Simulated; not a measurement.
A crystal relaxed with r2SCAN has space group P6_3mc (No. 186) and a = 4.416 Å, c = 13.095 Å.

```json
{"atom": "K", "site": "2b", "x": "0.3333", "y": "0.6667", "z": "0.7022"}
{"atom": "Xx", "site": "2a", "x": "0.0000", "y": "0.0000", "z": "0.0000"}
{"atom": "Sb", "site": "2b", "x": "0.3333", "y": "0.6667", "z": "0.3919"}
```

r2SCAN gives an indirect gap of 0.54 eV, from K–Γ (0.89 of the way from K) to Γ; the least direct gap is 0.57 eV at Γ. With HSE06 the valence top lies at K–Γ (0.89 of the way from K) and the conduction bottom at Γ, 0.67 eV higher; the smallest vertical gap, at Γ, is 0.69 eV. Least and direct gap differ so little that the kind isn't settled. Meshes: r2SCAN 6×6×2, HSE06 6×6×2.

Problem. Which element is Xx?
A. Ti
B. C
C. Si
D. Sn

Solution. D. Xx is Sn: a 6-atom cell of KSnSb started from a crystallographic database. K has 4 Sb at 3.56–4.06 Å and 3 Sn at 3.68 Å; Sn has 3 Sb at 2.92 Å and 3 K at 3.68 Å; Sb has 3 Sn at 2.92 Å and 4 K at 3.56–4.06 Å.

The values are computed, spin-unpolarised, and not measurements.

Spin-orbit coupling is left out, which matters wherever the heavy atoms make up the band edges.

Where an edge lies off the special points, it is a point of the mesh or the k point where a search put PBE's edge or least direct gap, reused for the other functionals, whose own edges may lie a little apart.

The meshes of the hybrids are coarse, so their gaps aren't converged to the digits shown.

Timing: 7 timed runs behind this (inputs of 6 atoms) took 5.4 s to 1.8 min of wall time each (median 20 s), on 2 threads of AMD EPYC 7R13 (Zen 3), plus one NVIDIA H100 GPU for 2 of the runs. For example: r2SCAN single point, 11 s on 2 threads; PBE band structure, 16 s on 2 threads; r2SCAN relaxation, 36 s on 2 threads; HSE06 single point, 1.8 min on one NVIDIA H100 GPU, with 2 threads. This isn't a like-for-like benchmark. The hosts were shared, and the program was a development build.
